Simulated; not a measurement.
## CuO, one cell by several methods

```
CELL_PARAMETERS angstrom
2.34185 -1.71130 0.00000
2.34185 1.71130 0.00000
-0.85003 0.00000 5.05787
ATOMIC_POSITIONS crystal
Cu 0.00000 0.50000 0.00000
Cu 0.50000 0.00000 0.50000
O 0.58160 0.41840 0.25000
O 0.41840 0.58160 0.75000
```

Atoms are numbered in the order listed.

The cell comes from COD entry 9014580, which wasn't checked; take it as a given geometry.

Levels of theory: DFT, PBE, PAW with the program's default frozen-core files, scalar-relativistic; DFT, PBE, all-electron LAPW, scalar-relativistic.

For PAW: a Γ-centred 15×15×8 k mesh, Fermi–Dirac smearing of 0.05 eV, cutoff 420 eV, no spin polarisation. LAPW targets a basis error of 1 meV/atom. The runs share mesh, smearing and spin set-up. Plane-wave (PAW) pressures include the program's estimate of the Pulay term.

Stress and pressure are positive in compression.

Levels count from the Fermi level.

| quantity | PAW | LAPW |
| --- | --- | --- |
| pressure (GPa) | 5.73 | 5.71 |
| stress xx (GPa) | 5.44 | 5.45 |
| stress yy (GPa) | 6.96 | 6.90 |
| stress zz (GPa) | 4.80 | 4.78 |
| stress xz (GPa) | -1.11 | -1.14 |
| force on O3, y (eV/Å) | 0.266 | 0.263 |
| highest filled level at D2 (eV) | -0.292 | -0.290 |
| lowest empty level at D2 (eV) | 5.803 | 5.790 |
| highest filled level at D (eV) | -0.292 | -0.290 |
| lowest empty level at D (eV) | 5.803 | 5.790 |
| highest filled level at Y2 (eV) | -0.667 | -0.679 |
| lowest empty level at Y2 (eV) | 1.060 | 1.061 |

PAW's pressure differs from the LAPW value by +0.02 GPa.

Timing: of two timed runs behind this (inputs of 4 atoms), the shorter took 62 s of wall time and the longer 4.8 min, on one thread (processor not recorded). The program was a development build.
